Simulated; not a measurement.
Zn:

```xyz
2
Lattice="2.6700 0.0000 0.0000 -1.3350 2.3123 0.0000 0.0000 0.0000 4.9660" Properties=species:S:1:pos:R:3 pbc="T T T"
Zn    1.3350    0.7708    3.7245
Zn    0.0000    1.5415    1.2415
```

| Property | Result |
| --- | --- |
| Program | unnamed code |
| Task | relaxation of cell and atoms |
| Functional | HF |
| Potentials or basis | built-in PAW |
| Cutoff | 420 eV (not typed: the program's choice for these potentials) |
| k mesh | 6 × 6 × 3 |
| Occupations | fermi-dirac, width 0.05 eV |
| Spin | no spin polarisation |

At the start: volume 15.33 Å³/atom.

**Question.** How do energy, volume and symmetry change on relaxing?

**Answer.** It ends after 8 steps and the volume is 18.30 Å³/atom (+19.4 %); space group P6_3/mmc (No. 194, to 0.05 Å).

Step by step:
```
step  energy change (eV)  largest force (eV/Å)  volume (Å³)
   1              0.0000                0.0000        30.66
   2             -0.1533                0.0000        33.22
   3             -0.2009                0.0000        35.58
   4             -0.2036                0.0000        36.74
   5             -0.2037                0.0000        36.72
   6             -0.2181                0.0000        36.72
   7             -0.2185                0.0000        36.61
   8             -0.2181                0.0000        36.61
```

Final structure:
```yaml
crystal:
  lattice:
    - [2.78408, 0.00000, 0.00000]
    - [-1.39204, 2.41109, 0.00000]
    - [0.00000, 0.00000, 5.45327]
  atoms:
    - { symbol: Zn, position: [0.66667, 0.33333, 0.75000] }
    - { symbol: Zn, position: [0.33333, 0.66667, 0.25000] }
```

Caveat: the k mesh is coarse (spacing up to 0.45 Å⁻¹), so the values aren't converged, least of all with exact exchange; the volume moved by over 15 %; the plane-wave basis is chosen anew once the cell has moved, so the energies of steps on either side of that aren't comparable; the pressure holds a Pulay correction of +0.4 GPa for the finite cutoff; the volume moved by +19 % from the deposited cell, more than functionals usually miss; the PAW data sets come from PBE, with cores solved anew for the run's functional, which leaves a small shift of forces and pressure.

The HF cell relaxation behind this (2 atoms in its input) took 67 s of wall time on one NVIDIA H100 GPU, with 2 threads of AMD EPYC 7R13 (Zen 3). The host was shared, so the time is rough. The program was a development build.
